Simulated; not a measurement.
**Two inputs for Sr₃SnO**

Cell: a COD entry, atoms as given.

```cif
data_structure
_symmetry_space_group_name_H-M 'P 1'
_symmetry_Int_Tables_number 1
_cell_length_a 5.1200
_cell_length_b 5.1200
_cell_length_c 5.1200
_cell_angle_alpha 90.000
_cell_angle_beta 90.000
_cell_angle_gamma 90.000
_cell_volume 134.22
loop_
_atom_site_label
_atom_site_type_symbol
_atom_site_fract_x
_atom_site_fract_y
_atom_site_fract_z
_atom_site_occupancy
Sr1 Sr 0.00000 0.50000 0.50000 1
Sr2 Sr 0.50000 0.00000 0.50000 1
Sr3 Sr 0.50000 0.50000 0.00000 1
Sn4 Sn 0.00000 0.00000 0.00000 1
O5 O 0.50000 0.50000 0.50000 1
```

Atoms are numbered from 1 in the order listed; like atoms form one site, named after its first atom.

Reference run. Computed with an electronic-structure code: DFT, PBE, plane waves and PAW, scalar-relativistic, 420 eV cutoff, Γ-centred 9×9×9 k-points, Fermi–Dirac smearing 0.05 eV.

(1) The input is changed as follows: `hamiltonian.xc`: pbe → pbesol; `scf.mixing.algorithm`: not typed → broyden; `scf.mixing.beta`: not typed → 0.1; `scf.mixing.ndim`: not typed → 8; `kpoints.mp_grid.grid`: [9, 9, 9] → [4, 4, 4]. What happens to V_zz (10²¹ V/m²) and η?

Answers

(1) 

| site | atom | V_zz reference | η reference | V_zz changed | η changed |
| --- | --- | --- | --- | --- | --- |
| Sr | 1 | -6.82 | 0.00 | -6.62 | 0.00 |

The largest change of V_zz is on Sr, from -6.82 to -6.62. In per cent, |V_zz| changes by -3 on Sr (all sites that start above 2). Sites without a gradient aren't listed. SCF iterations: 8 and 13. In the changed run the k-mesh is coarser than the standard one, yet the gradients stay close to the reference.

On the reference run: The run finds no gap above 0.1 eV (a metal, or nearly one), so the gradients can move by 10 % or more with the k-mesh. Without spin–orbit coupling (the program notes it for Sr) the gradients can shift by some per cent, and by up to a factor of two, as the program warns.

Run times: of two timed runs behind this (inputs of 5 atoms), the shorter took 3.5 s of wall time and the longer 6.7 s, on 4 threads of Intel Xeon Platinum 8259CL (Skylake/Cascade Lake). Launch command: `dft run input.yaml --threads 4 --pin off --max-ram 8192MiB --backend cpu --events-out ev --progress --plain --runs-dir out`. The hosts were shared, and the program was a development build.
